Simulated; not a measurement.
# Cu$_{2}$O: how the free axis answers a strain

Cu$_{2}$O, Pn-3m, a = 4.222 Å. The program: PBEsol, PAW, 420 eV, Γ-centred 8×8×8 mesh on 6 atoms, Gaussian smearing 0.02 eV; no spin polarisation. Series: uniaxial strain along a, with b, c and atoms relaxed; x is the strain in per cent. y is the change of c in per cent of 4.222 Å.

```
x (%) y (%)
 -3.0      ?
 -2.0   0.93
 -1.0   0.47
  0.0   0.00
  1.0  -0.47
  2.0  -0.93
  3.0  -1.40
```

Q: Fit y = c1 x + c2 x² to the other rows, say what c1 measures, and predict the missing y.

A: Least squares on the rows shown. y = −0.4661 x − 0.0001236 x². So −c1 = 0.466 is Poisson's ratio for this pair of axes. At x = -3.0 the fit asked for gives 1.40 %. The run gave 1.40 %, the same to the digits shown.

Time and hardware: 14 of the runs behind this (inputs of 6 atoms) needed 10 s to 2.6 min of wall time each (median 29 s), on one thread of Arm Neoverse V1. The hosts were shared with other jobs. The program was a development build.
